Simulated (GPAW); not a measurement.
Crystal: SrO.

```
Sr O
1.0
     0.00000    2.56630    2.56630
     2.56630    0.00000    2.56630
     2.56630    2.56630    0.00000
Sr O
1 1
Direct
  0.50000 0.50000 0.50000
  0.00000 0.00000 0.00000
```

```yaml
Program: GPAW 26.7.0
Task: relaxation of cell and atoms
Functional: PBEsol
Dispersion: D3(BJ)
Potentials_or_basis: PAW data sets generated in the run's folder for this functional
Cutoff: 800 eV
Basis: pw
k_mesh: 9 × 9 × 9
Occupations: fermi-dirac, width 0.05 eV
Spin: no spin polarisation
```

At the start: pressure -2.5 GPa; volume 16.90 Å³/atom.

Task: How do energy, volume and symmetry change on relaxing?

Result: Over 3 steps the energy falls by 3.4 meV/atom and the volume is 16.44 Å³/atom (-2.7 %); space group Fm-3m (No. 225, to 0.05 Å).

Step by step:
```tsv
step	energy change (eV)	largest force (eV/Å)	pressure (GPa)	volume (Å³)
1	0.0000	0.0000	-2.55	33.80
2	-0.0027	0.0000	-2.03	33.61
3	-0.0069	0.0000	0.08	32.88
```

Final structure:
```yaml
crystal:
  lattice:
    - [0.00000, 2.54266, 2.54266]
    - [2.54266, 0.00000, 2.54266]
    - [2.54266, 2.54266, 0.00000]
  atoms:
    - { symbol: Sr, position: [0.50000, 0.50000, 0.50000] }
    - { symbol: O, position: [0.00000, 0.00000, 0.00000] }
```

Caveat: the real-space grid changes only in steps as the cell moves.

Timing: the PBEsol+D3(BJ) cell relaxation behind this (2 atoms in its input) took 45 s of wall time on one thread of Arm Neoverse V2. The host was shared with other jobs, which can slow a run.
